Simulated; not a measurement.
**TiMo under changes of volume**

One of the cells (15.989 Å³/atom); the others are scaled copies at fixed shape and fractional positions:

```
Mo Ti
1.0
     1.59357   -2.36042    0.00000
     1.59357    2.36042    0.00000
     0.00000    0.00000    4.25072
Mo Ti
1 1
Direct
  0.00000 0.00000 0.00000
  0.50000 0.50000 0.50000
```

The cell comes from a database or a generator and needn't be the stable form of this composition.

| Item | Value |
| --- | --- |
| Program | unnamed code |
| Functional | PBE0 |
| Potentials or basis | built-in PAW |
| Cutoff | 420 eV (not typed: the program's choice for these potentials) |
| k mesh | 6 × 6 × 4 |
| Occupations | fermi-dirac, width 0.05 eV |
| Spin | no spin polarisation |

| volume (Å³/atom) | energy over the lowest point (meV/atom) | pressure (GPa) |
| --- | --- | --- |
| 15.030 | ? | ? |
| 15.350 | 5.23 | 3.5 |
| 15.669 | 0.00 | -0.1 |
| 15.989 | 4.07 | -3.9 |
| 16.309 | 15.39 | -7.4 |
| 16.629 | 33.40 | -10.6 |
| 16.948 | 57.49 | -13.5 |

What does the run at 15.030 Å³/atom give?

Energy over the lowest point 16.79 meV/atom; pressure 8.2 GPa.

Worked out: A Birch-Murnaghan fit of order 3 (a polynomial in V^(-2/3)) to the other rows has its minimum at 15.69 Å³/atom with B0 = V·E''(V) = 214 GPa and B' = 5.6 at fixed shape and positions, which overstates the stiffness. It gives 20.27 meV/atom at 15.030 Å³/atom, against the run's 16.79, and -dE/dV = 10.3 GPa, against 8.2.

Energies are extrapolated to zero smearing.

Caveats: all runs use coarse meshes; the PAW data sets come from PBE, with cores solved anew for the run's functional, which leaves a small shift of forces and pressure; the thresholds are loose for stress.

Cost: 7 timed runs behind this (PBE0 single point; inputs of 2 atoms) needed 1.9 to 2.8 min of wall time each (median 2.3 min), on 2 threads of Intel Xeon at 2.5 GHz (Skylake/Cascade Lake). Launch command: `dft run input.yaml --threads 2 --pin off --max-ram 5632MiB --backend cpu --events-out ev --progress --plain --runs-dir out`. The hosts were shared, so the times are rough. The program was a development build.
